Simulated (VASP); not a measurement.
# InAg3: single point with r2SCAN

The system is InAg3.

```
CELL_PARAMETERS angstrom
4.18722 0.00000 0.00000
0.00000 4.18722 0.00000
0.00000 0.00000 4.18722
ATOMIC_POSITIONS crystal
In 0.00000 0.00000 0.00000
Ag 0.00000 0.50000 0.50000
Ag 0.50000 0.50000 0.00000
Ag 0.50000 0.00000 0.50000
```

The cell comes from a database or a generator and needn't be the stable form of this composition.

- Program: VASP 6.6.1
- Task: single point
- Functional: r2SCAN
- Potentials or basis: VASP PAW PBE potentials, release 64 (In_d, Ag)
- Cutoff: 520 eV
- k mesh: 12 × 12 × 12
- Occupations: gaussian, width 0.1 eV
- Spin: no spin polarisation
- Dipole correction: no
- Further INCAR settings: ALGO = Normal; EDIFF = 1e-06; NBANDS = 31

| Property | Result |
| --- | --- |
| Pressure | 0.1 GPa |
| Band gap on the k mesh | none (metal or under the smearing width) |

Levels at points of the mesh, in eV from the Fermi level:
```
           k point  band 21  band 22  band 23  band 24  band 25  band 26
(0.00, 0.00, 0.00)    -3.57    -0.19    -0.19    -0.19     3.12     4.83
(0.50, 0.00, 0.00)    -4.15    -3.57     3.28     3.28     3.60     4.47
(0.50, 0.50, 0.00)    -3.30    -2.51    -1.85    -1.85     5.60     5.85
(0.50, 0.50, 0.50)    -2.32    -2.32    -2.32    -0.64    -0.52     1.95
```

Run time: 3.6 min on 1 thread of Intel(R) Xeon(R) 6975P-C (Granite Rapids) (shared host), peak memory 0.3 GiB.

Caveat: the PAW data sets were made with another functional, which shifts forces and pressure a little.
